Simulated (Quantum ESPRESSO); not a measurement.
# TaS2 (P-3m1) in Quantum ESPRESSO: further runs, part 3 of 3

Quantum ESPRESSO 7.5. The steps go on from the part before.

### 4 Wannier functions, PBE

pw.in

```
&CONTROL
  calculation = 'scf'
  prefix = 'pwscf'
  outdir = './tmp'
  pseudo_dir = './pseudo'
  tprnfor = .true.
  tstress = .true.
  disk_io = 'low'
/
&SYSTEM
  ibrav = 0
  nat = 3
  ntyp = 2
  ecutwfc = 58
  nbnd = 19
  occupations = 'smearing'
  smearing = 'fd'
  degauss = 0.00367493
/
&ELECTRONS
  conv_thr = 6d-10
  electron_maxstep = 120
  mixing_beta = 0.5
/
ATOMIC_SPECIES
Ta   180.9479 Ta.upf
S     32.0600 S.upf
CELL_PARAMETERS angstrom
   3.3500000000    0.0000000000    0.0000000000
  -1.6750000000    2.9011851027    0.0000000000
   0.0000000000    0.0000000000    5.8600000000
ATOMIC_POSITIONS crystal
Ta     0.0000000000    0.0000000000    0.0000000000
S      0.6666666667    0.3333333333    0.7500000000
S      0.3333333333    0.6666666667    0.2500000000
K_POINTS automatic
7 7 4 0 0 0
```

nscf.in

```
&CONTROL
  calculation = 'nscf'
  prefix = 'pwscf'
  outdir = './tmp'
  pseudo_dir = './pseudo'
  disk_io = 'low'
/
&SYSTEM
  ibrav = 0
  nat = 3
  ntyp = 2
  ecutwfc = 58
  nbnd = 32
  occupations = 'smearing'
  smearing = 'fd'
  degauss = 0.00367493
  nosym = .true.
  noinv = .true.
/
&ELECTRONS
  conv_thr = 1d-09
  electron_maxstep = 120
  mixing_beta = 0.5
  diago_full_acc = .true.
/
ATOMIC_SPECIES
Ta   180.9479 Ta.upf
S     32.0600 S.upf
CELL_PARAMETERS angstrom
   3.3500000000    0.0000000000    0.0000000000
  -1.6750000000    2.9011851027    0.0000000000
   0.0000000000    0.0000000000    5.8600000000
ATOMIC_POSITIONS crystal
Ta     0.0000000000    0.0000000000    0.0000000000
S      0.6666666667    0.3333333333    0.7500000000
S      0.3333333333    0.6666666667    0.2500000000
K_POINTS crystal
75
  0.00000000   0.00000000   0.00000000 1.33333333e-02
  0.00000000   0.00000000   0.33333333 1.33333333e-02
  0.00000000   0.00000000   0.66666667 1.33333333e-02
  0.00000000   0.20000000   0.00000000 1.33333333e-02
  0.00000000   0.20000000   0.33333333 1.33333333e-02
  0.00000000   0.20000000   0.66666667 1.33333333e-02
[... 67 lines left out ...]
  0.80000000   0.80000000   0.33333333 1.33333333e-02
  0.80000000   0.80000000   0.66666667 1.33333333e-02
```

pw2wan.in

```
&INPUTPP
  prefix = 'pwscf'
  outdir = './tmp'
  seedname = 'w'
  write_mmn = .true.
  write_amn = .true.
  scdm_proj = .true.
  scdm_entanglement = 'erfc'
  scdm_mu = 12.69
  scdm_sigma = 2
/
```

bands.in

```
&CONTROL
  calculation = 'bands'
  prefix = 'pwscf'
  outdir = './tmp'
  pseudo_dir = './pseudo'
  disk_io = 'low'
/
&SYSTEM
  ibrav = 0
  nat = 3
  ntyp = 2
  ecutwfc = 58
  nbnd = 32
  occupations = 'smearing'
  smearing = 'fd'
  degauss = 0.00367493
/
&ELECTRONS
  conv_thr = 1d-08
  electron_maxstep = 120
  mixing_beta = 0.5
  diago_full_acc = .true.
/
ATOMIC_SPECIES
Ta   180.9479 Ta.upf
S     32.0600 S.upf
CELL_PARAMETERS angstrom
   3.3500000000    0.0000000000    0.0000000000
  -1.6750000000    2.9011851027    0.0000000000
   0.0000000000    0.0000000000    5.8600000000
ATOMIC_POSITIONS crystal
Ta     0.0000000000    0.0000000000    0.0000000000
S      0.6666666667    0.3333333333    0.7500000000
S      0.3333333333    0.6666666667    0.2500000000
K_POINTS crystal
87
  0.00000000   0.00000000   0.00000000 1
  0.04166700   0.00000000   0.00000000 1
  0.08333300   0.00000000   0.00000000 1
  0.12500000   0.00000000   0.00000000 1
  0.16666700   0.00000000   0.00000000 1
  0.20833300   0.00000000   0.00000000 1
[... 79 lines left out ...]
  0.33333300   0.33333300   0.41666700 1
  0.33333300   0.33333300   0.50000000 1
```

w.win

```
num_wann = 17
num_bands = 28
auto_projections = true
dis_num_iter = 0
num_iter = 400
conv_tol = 1.0d-9
conv_window = 4
num_print_cycles = 40
fermi_energy = 10.6869
bands_plot = true
write_hr = true
mp_grid = 5 5 3
exclude_bands = 1-4
begin unit_cell_cart
ang
  3.3500000000   0.0000000000   0.0000000000
 -1.6750000000   2.9011851027   0.0000000000
  0.0000000000   0.0000000000   5.8600000000
end unit_cell_cart
begin atoms_frac
Ta   0.0000000000   0.0000000000   0.0000000000
S    0.6666666667   0.3333333333   0.7500000000
S    0.3333333333   0.6666666667   0.2500000000
end atoms_frac
begin kpoint_path
G   0.0000000000   0.0000000000   0.0000000000  M   0.5000000000   0.0000000000   0.0000000000
M   0.5000000000   0.0000000000   0.0000000000  K   0.3333333333   0.3333333333   0.0000000000
K   0.3333333333   0.3333333333   0.0000000000  G   0.0000000000   0.0000000000   0.0000000000
G   0.0000000000   0.0000000000   0.0000000000  A   0.0000000000   0.0000000000   0.5000000000
A   0.0000000000   0.0000000000   0.5000000000  L   0.5000000000   0.0000000000   0.5000000000
L   0.5000000000   0.0000000000   0.5000000000  H   0.3333333333   0.3333333333   0.5000000000
H   0.3333333333   0.3333333333   0.5000000000  A   0.0000000000   0.0000000000   0.5000000000
L   0.5000000000   0.0000000000   0.5000000000  M   0.5000000000   0.0000000000   0.0000000000
K   0.3333333333   0.3333333333   0.0000000000  H   0.3333333333   0.3333333333   0.5000000000
end kpoint_path
bands_num_points = 12
begin kpoints
  0.00000000   0.00000000   0.00000000
  0.00000000   0.00000000   0.33333333
  0.00000000   0.00000000   0.66666667
  0.00000000   0.20000000   0.00000000
  0.00000000   0.20000000   0.33333333
  0.00000000   0.20000000   0.66666667
[... 67 lines left out ...]
  0.80000000   0.80000000   0.33333333
  0.80000000   0.80000000   0.66666667
end kpoints
```

Potentials or basis: PseudoDojo 0.4.1 SR PBE standard.

On the command line:

```
OMP_NUM_THREADS=1 pw.x -in pw.in > pw.out
OMP_NUM_THREADS=1 pw.x -in nscf.in > nscf.out
wannier90.x -pp w
OMP_NUM_THREADS=1 pw2wannier90.x -in pw2wan.in > pw2wan.out
wannier90.x w
OMP_NUM_THREADS=1 pw.x -in bands.in > bands.out
```

pw.out:

```text
This program is part of the open-source Quantum ESPRESSO suite
     for quantum simulation of materials; please cite
[... 9 lines left out ...]
     --------------------
     sticks:   dense  smooth     PW     G-vecs:    dense   smooth      PW
     Sum         649     649    199                22937    22937    3707

     Using Slab Decomposition

     bravais-lattice index     =            0
     lattice parameter (alat)  =       6.3306  a.u.
     unit-cell volume          =     384.3390 (a.u.)^3
     number of atoms/cell      =            3
     number of atomic types    =            2
     number of electrons       =        25.00
     number of Kohn-Sham states=           19
     kinetic-energy cutoff     =      58.0000  Ry
     charge density cutoff     =     232.0000  Ry
     scf convergence threshold =      6.0E-10
     mixing beta               =       0.5000
     number of iterations used =            8  plain     mixing
     Exchange-correlation= PBE
                           (   1   4   3   4   0   0   0)

     celldm(1)=   6.330583  celldm(2)=   0.000000  celldm(3)=   0.000000
     celldm(4)=   0.000000  celldm(5)=   0.000000  celldm(6)=   0.000000

     crystal axes: (cart. coord. in units of alat)
               a(1) = (   1.000000   0.000000   0.000000 )
               a(2) = (  -0.500000   0.866025   0.000000 )
               a(3) = (   0.000000   0.000000   1.749254 )

     reciprocal axes: (cart. coord. in units 2 pi/alat)
               b(1) = (  1.000000  0.577350 -0.000000 )
               b(2) = (  0.000000  1.154701  0.000000 )
               b(3) = (  0.000000 -0.000000  0.571672 )

     PseudoPot. # 1 for Ta read from file:
     Ta.upf
     Pseudo is Norm-conserving + core correction, Zval = 13.0
     Generated using ONCVPSP code by D. R. Hamann
     Using radial grid of 1450 points,  8 beta functions with:
                l(1) =   0
                l(2) =   0
                l(3) =   1
                l(4) =   1
                l(5) =   2
                l(6) =   2
                l(7) =   3
                l(8) =   3

     PseudoPot. # 2 for S  read from file:
     S.upf
     Pseudo is Norm-conserving + core correction, Zval =  6.0
     Generated using ONCVPSP code by D. R. Hamann
     Using radial grid of 1146 points,  6 beta functions with:
                l(1) =   0
                l(2) =   0
                l(3) =   1
                l(4) =   1
                l(5) =   2
                l(6) =   2

     atomic species   valence    mass     pseudopotential
     Ta               13.00   180.94790     Ta( 1.00)
     S                 6.00    32.06000     S ( 1.00)

     12 Sym. Ops., with inversion, found

   Cartesian axes

     site n.     atom                  positions (alat units)
         1        Ta     tau(   1) = (   0.0000000   0.0000000   0.0000000  )
         2        S      tau(   2) = (   0.5000000   0.2886751   1.3119403  )
         3        S      tau(   3) = (  -0.0000000   0.5773503   0.4373134  )

     number of k points=    28  Fermi-Dirac smearing, width (Ry)=  0.0037
                       cart. coord. in units 2pi/alat
        k(    1) = (   0.0000000   0.0000000   0.0000000), wk =   0.0102041
        k(    2) = (   0.0000000   0.0000000   0.1429181), wk =   0.0204082
        k(    3) = (   0.0000000   0.0000000  -0.2858362), wk =   0.0102041
        k(    4) = (   0.0000000   0.1649572   0.0000000), wk =   0.0612245
        k(    5) = (   0.0000000   0.1649572   0.1429181), wk =   0.0612245
        k(    6) = (   0.0000000   0.1649572  -0.2858362), wk =   0.0612245
[... 20 lines left out ...]
        k(   27) = (   0.0000000   0.4948717  -0.1429181), wk =   0.0612245
        k(   28) = (  -0.1428571   0.4123930  -0.1429181), wk =   0.1224490

     Dense  grid:    22937 G-vectors     FFT dimensions: (  32,  32,  54)

     Initial potential from superposition of free atoms

     starting charge      24.9990, renormalised to      25.0000
     Starting wfcs are   18 randomized atomic wfcs +    1 random wfcs

     Self-consistent Calculation

     iteration #  1     ecut=    58.00 Ry     beta= 0.50
     Davidson diagonalization with overlap
     ethr =  1.00E-02,  avg # of iterations =  5.0

     Threshold (ethr) on eigenvalues was too large:
     Diagonalizing with lowered threshold

     Davidson diagonalization with overlap
     ethr =  4.95E-04,  avg # of iterations =  2.2

     total energy              =    -174.54260890 Ry
     estimated scf accuracy    <       0.13131327 Ry

     iteration #  2     ecut=    58.00 Ry     beta= 0.50
     Davidson diagonalization with overlap
     ethr =  5.25E-04,  avg # of iterations =  2.0

     total energy              =    -174.55613634 Ry
     estimated scf accuracy    <       0.05318192 Ry

     iteration #  3     ecut=    58.00 Ry     beta= 0.50
     Davidson diagonalization with overlap
     ethr =  2.13E-04,  avg # of iterations =  2.3

     total energy              =    -174.56921055 Ry
     estimated scf accuracy    <       0.02339669 Ry

     iteration #  4     ecut=    58.00 Ry     beta= 0.50
     Davidson diagonalization with overlap
     ethr =  9.36E-05,  avg # of iterations =  1.4

     total energy              =    -174.57228177 Ry
     estimated scf accuracy    <       0.00066257 Ry

     iteration #  5     ecut=    58.00 Ry     beta= 0.50
     Davidson diagonalization with overlap
     ethr =  2.65E-06,  avg # of iterations =  6.0
[... 15 lines left out ...]
     total energy              =    -174.57236711 Ry
     estimated scf accuracy    <       0.00000009 Ry

     iteration #  8     ecut=    58.00 Ry     beta= 0.50
     Davidson diagonalization with overlap
     ethr =  3.72E-10,  avg # of iterations =  3.2

     total energy              =    -174.57236715 Ry
     estimated scf accuracy    <          7.1E-09 Ry

     iteration #  9     ecut=    58.00 Ry     beta= 0.50
     Davidson diagonalization with overlap
     ethr =  2.85E-11,  avg # of iterations =  2.6

     total energy              =    -174.57236715 Ry
     estimated scf accuracy    <          1.5E-09 Ry

     iteration # 10     ecut=    58.00 Ry     beta= 0.50
     Davidson diagonalization with overlap
     ethr =  5.83E-12,  avg # of iterations =  2.0

     End of self-consistent calculation

          k = 0.0000 0.0000 0.0000 (  2901 PWs)   bands (ev):

   -58.1145 -24.5933 -24.5549 -24.5549  -4.5108  -2.4335   3.6648   6.3862
     6.3862   9.2909   9.8365   9.8365  10.6969  10.6969  10.9434  14.7393
    14.7393  15.8245  16.2150

          k = 0.0000 0.0000 0.1429 (  2895 PWs)   bands (ev):

   -58.1145 -24.5934 -24.5549 -24.5549  -4.3941  -2.6687   4.1780   6.4004
     6.4004   8.1531   9.7669   9.7669  10.6824  10.6824  11.5753  14.9409
    14.9409  15.8748  16.9464

          k = 0.0000 0.0000-0.2858 (  2858 PWs)   bands (ev):

   -58.1145 -24.5935 -24.5549 -24.5549  -4.2450  -2.9270   4.9123   6.4149
     6.4149   7.0777   9.6998   9.6998  10.6676  10.6676  11.8982  15.1567
    15.1567  16.0812  17.7497

          k = 0.0000 0.1650 0.0000 (  2875 PWs)   bands (ev):

   -58.1120 -24.6133 -24.5820 -24.5681  -4.1985  -2.4496   4.0382   5.9543
     6.5406   8.0551   8.9679   9.3863  10.6019  11.5954  11.6255  14.3640
    14.7402  17.1635  17.4073

          k = 0.0000 0.1650 0.1429 (  2878 PWs)   bands (ev):

   -58.1120 -24.6133 -24.5820 -24.5681  -4.0882  -2.6438   4.4306   5.9149
     6.5259   7.8925   8.7217   8.9993  10.6584  11.6436  12.2253  14.4285
    14.6287  17.0102  17.8868
[... 111 lines left out ...]
   -58.1002 -24.7970 -24.7186 -24.5281  -2.4890  -2.2814   4.6347   5.0129
     5.8680   6.5965   7.1510   7.3941  11.5654  11.7690  12.9983  14.8822
    16.3530  18.0960  18.1407

          k = 0.0000 0.1650-0.1429 (  2878 PWs)   bands (ev):

   -58.1120 -24.6133 -24.5820 -24.5681  -4.0797  -2.6603   4.5023   5.8351
     6.5735   8.0819   8.5607   8.8618  10.7346  11.6193  12.0090  14.2429
    15.0688  17.2827  17.8490

          k = 0.0000 0.3299-0.1429 (  2860 PWs)   bands (ev):

   -58.1064 -24.7418 -24.5977 -24.5566  -3.2810  -2.6552   5.1053   5.3530
     6.2163   6.7090   8.0429   8.3225  10.2135  12.4068  12.4833  15.3070
    15.3453  17.5487  18.2910

          k = 0.0000 0.4949-0.1429 (  2866 PWs)   bands (ev):

   -58.1020 -24.8425 -24.6213 -24.5360  -2.8421  -2.2681   3.8997   5.6374
     6.3553   6.5239   7.3590   8.4473   9.8388  13.0411  13.3503  15.4794
    15.5113  16.8293  17.4469

          k =-0.1429 0.4124-0.1429 (  2856 PWs)   bands (ev):

   -58.1030 -24.7957 -24.6415 -24.5406  -2.7453  -2.5816   4.6657   5.3404
     6.2227   6.6337   7.2304   7.8421  11.0118  11.9279  13.4087  14.5738
    16.4457  17.2720  18.0577

     the Fermi energy is    10.6869 ev

!    total energy              =    -174.57236715 Ry
     estimated scf accuracy    <          1.9E-11 Ry
     smearing contrib. (-TS)   =      -0.00161655 Ry
     internal energy E=F+TS    =    -174.57075061 Ry

     The total energy is F=E-TS. E is the sum of the following terms:
     one-electron contribution =     -61.83477043 Ry
     hartree contribution      =      40.40447420 Ry
     xc contribution           =     -42.43606815 Ry
     ewald contribution        =    -110.70438622 Ry

     convergence has been achieved in  10 iterations

     Forces acting on atoms (cartesian axes, Ry/au):

     atom    1 type  1   force =    -0.00000000    0.00000000    0.00000000
     atom    2 type  2   force =    -0.00000000   -0.00000000   -0.04616953
     atom    3 type  2   force =     0.00000000   -0.00000000    0.04616953

     Total force =     0.065294     Total SCF correction =     0.000003

     Computing stress (Cartesian axis) and pressure

          total   stress  (Ry/bohr**3)                   (kbar)     P=       89.92
   0.00052242   0.00000000  -0.00000000           76.85        0.00       -0.00
   0.00000000   0.00052242  -0.00000000            0.00       76.85       -0.00
  -0.00000000  -0.00000000   0.00078898           -0.00       -0.00      116.06

=------------------------------------------------------------------------------=
   JOB DONE.
=------------------------------------------------------------------------------=
```

What came out:

* Free energy: -2375.1781 eV
* Pressure: 9.0 GPa
* Largest force: 1.187 eV/Å
* Band gap on the k mesh: none (metal or under the smearing width)
* Total Wannier spread: 52.90 Å² over 17 functions
* RMS miss of the Wannier bands: 0.051 eV

Forces on the atoms (eV/Å):
```
Ta   0.000  0.000  0.000
S    0.000  0.000 -1.187
S    0.000  0.000  1.187
```

Stress tensor (GPa, compression positive):
```
 7.68  0.00  0.00
 0.00  7.68  0.00
 0.00  0.00 11.61
```

Levels at the corners of the path, in eV from the Fermi level:
| point | band 10 | band 11 | band 12 | band 13 | band 14 | band 15 |
| --- | --- | --- | --- | --- | --- | --- |
| Γ | -1.40 | -0.85 | -0.85 | 0.01 | 0.01 | 0.26 |
| M | -4.14 | -3.51 | -2.32 | -0.84 | 2.44 | 2.99 |
| K | -3.85 | -3.85 | -3.24 | 1.15 | 2.11 | 2.11 |
| Γ | -1.40 | -0.85 | -0.85 | 0.01 | 0.01 | 0.26 |
| A | -3.61 | -0.99 | -0.99 | -0.02 | -0.02 | 1.21 |
| L | -4.27 | -2.30 | -2.04 | -1.27 | 2.44 | 2.98 |
| H | -3.83 | -3.60 | -3.60 | 1.23 | 1.44 | 1.44 |
| A | -3.61 | -0.99 | -0.99 | -0.02 | -0.02 | 1.21 |
| L | -4.27 | -2.30 | -2.04 | -1.27 | 2.44 | 2.98 |
| M | -4.14 | -3.51 | -2.32 | -0.84 | 2.44 | 2.99 |
| K | -3.85 | -3.85 | -3.24 | 1.15 | 2.11 | 2.11 |
| H | -3.83 | -3.60 | -3.60 | 1.23 | 1.44 | 1.44 |

Wannier functions:
```csv
function,nearest atom,distance (Å),spread (Å²),on-site energy from the reference level (eV)
1,1 Ta,1.06,7.87,4.98
2,2 S,0.35,1.73,-4.13
3,1 Ta,1.04,6.51,3.76
4,2 S,0.33,1.83,-3.58
5,3 S,0.43,1.66,-4.72
6,2 S,0.47,1.57,-3.59
7,3 S,0.56,1.61,-2.88
8,2 S,0.57,1.53,-3.17
9,1 Ta,0.26,2.37,0.73
10,1 Ta,0.08,1.84,0.51
11,1 Ta,0.09,1.93,0.36
12,1 Ta,0.07,2.05,0.84
13,1 Ta,0.15,2.19,0.90
14,1 Ta,1.26,8.73,5.88
15,1 Ta,1.11,6.30,3.62
16,3 S,0.60,1.64,-3.18
17,3 S,0.55,1.54,-4.04
```

Parts of the spread (Å²): invariant 31.36, diagonal 1.247, off-diagonal 20.30, total 52.90. Against the direct bands the interpolation misses by 51 meV (root mean square) and 215 meV at most, for states up to 1 eV over the reference level.

Caveat: the k mesh is coarse; spin-orbit coupling is left out, which moves the levels of the heavy elements; this functional lacks dispersion, which binds the layers, so the pressure and a relaxed spacing across them are unreliable; forces of over 1 eV/Å show positions far from the minimum, so gaps and moduli don't describe the material at rest.

### 5 Overview

| task | level | potentials or basis | U | cell | k mesh | smearing | mixing beta | start of the occupations | hubbard projectors | form of the LDA correlation | q mesh | gap on the mesh (eV) | pressure (GPa) | largest force (eV/Å) |
| --- | --- | --- | --- | --- | --- | --- | --- | --- | --- | --- | --- | --- | --- | --- |
| phonons | PBE | PseudoDojo 0.4.1 SR PBE standard | - | relaxed | 9 × 9 × 5 | gaussian 0.272 eV | 0.5 | - | - | - | - | none | 2.7 | - |
| Hubbard U by linear response | LDA+U | PseudoDojo 0.4.1 SR LDA standard | Ta d U = 0.0001 eV | as given | 8 × 8 × 4 | gaussian 0.136 eV | 0.3 | default | ortho-atomic | PW92 | 2 × 2 × 2 | none | 0.8 | 0.70 |
| Wannier functions | PBE | PseudoDojo 0.4.1 SR PBE standard | - | as given | 7 × 7 × 4 | fermi-dirac 0.05 eV | 0.5 | - | - | - | - | none | 9.0 | 1.19 |

Alike in all rows: no spin polarisation; cutoff (eV) 789.

Caveats: this functional lacks dispersion, which binds the layers, so the pressure and a relaxed spacing across them are unreliable (some runs); the mesh is thin for the phonons of a metal (some runs); U without spin polarisation on a metal has little footing (some runs); spin-orbit coupling is left out, which moves the levels of the heavy elements (some runs); forces of over 1 eV/Å show positions far from the minimum, so gaps and moduli don't describe the material at rest (some runs).

Absolute energies hang on the potentials; compare differences alone.
